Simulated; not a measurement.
InAg under changes of volume

One of the cells (20.797 Å³/atom); the others are scaled copies at fixed shape and fractional positions:

```
CELL_PARAMETERS angstrom
3.46479 0.00000 0.00000
0.00000 3.46479 0.00000
0.00000 0.00000 3.46479
ATOMIC_POSITIONS crystal
In 0.50000 0.50000 0.50000
Ag 0.00000 0.00000 0.00000
```

The cell comes from a database or a generator and needn't be the stable form of this composition.

| Item | Value |
| --- | --- |
| Program | unnamed code |
| Functional | PBE |
| Potentials or basis | all-electron LAPW, scalar-relativistic |
| Cutoff | 236 eV (chosen from the basis error) |
| Basis error allowed | 0.0005 eV/atom |
| k mesh | 8 × 8 × 8 |
| Occupations | fermi-dirac, width 0.05 eV |
| Spin | no spin polarisation |

| volume (Å³/atom) | energy over the lowest point (meV/atom) | pressure (GPa) |
| --- | --- | --- |
| 19.549 | 40.05 | 7.2 |
| 19.965 | 23.79 | 5.3 |
| 20.381 | ? | ? |
| 20.797 | 4.85 | 2.2 |
| 21.213 | 0.92 | 1.0 |
| 21.629 | 0.00 | -0.1 |
| 22.045 | 1.67 | -1.1 |

Task: What does the run at 20.381 Å³/atom give?

Result: Energy over the lowest point 12.27 meV/atom; pressure 3.7 GPa.

Worked out: A Birch-Murnaghan fit of order 3 (a polynomial in V^(-2/3)) to the other rows has its minimum at 21.56 Å³/atom with B0 = V·E''(V) = 53 GPa and B' = 7.1. It gives 12.28 meV/atom at 20.381 Å³/atom, against the run's 12.27, and -dE/dV = 3.6 GPa, against 3.7.

Energies are extrapolated to zero smearing.

Cost: 7 timed runs behind this (PBE single point; inputs of 2 atoms) needed 18 s of wall time each, on one thread of Arm Neoverse N1. Launch command: `dft run input.yaml --threads 1 --pin off --max-ram 3072MiB --backend cpu --events-out ev --progress --plain --runs-dir out`. The hosts were shared with other jobs. The program was a development build.
